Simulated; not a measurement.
# Te: the effect of functional

Crystal: Te.

```xyz
3
Lattice="4.4540 0.0000 0.0000 -2.2270 3.8573 0.0000 0.0000 0.0000 5.9240" Properties=species:S:1:pos:R:3 pbc="T T T"
Te    1.6279    2.8197    0.0000
Te   -0.5991    1.0376    3.9493
Te    1.1981    0.0000    1.9747
```

Alike in all runs:

| Quantity | Value |
| --- | --- |
| Program | unnamed code |
| Task | band structure |
| Potentials or basis | all-electron LAPW, scalar-relativistic |
| Basis error allowed | 0.002 eV/atom |
| k mesh | 7 × 7 × 5 |
| Occupations | fermi-dirac, width 0.05 eV |
| Spin | no spin polarisation |

```csv
functional,cutoff,pressure (GPa),largest force (eV/Å)
PBEsol,215 eV (chosen from the basis error),?,?
LDA,216 eV (chosen from the basis error),-1.9,0.05
r2SCAN,215 eV (chosen from the basis error),0.9,0.10
```

Question: What does the run with functional PBEsol give?

Answer: Pressure -0.9 GPa; largest force 0.10 eV/Å.

Runs at the PBE level aren't shown here.

Wall times with 3 atoms in the input: PBEsol band structure, 41 s; LDA band structure, 45 s; r2SCAN band structure, 53 s. They ran on 2 threads of AMD EPYC 7R43 (Zen 3). This isn't a like-for-like benchmark. The hosts were shared with other jobs. The program was a development build.
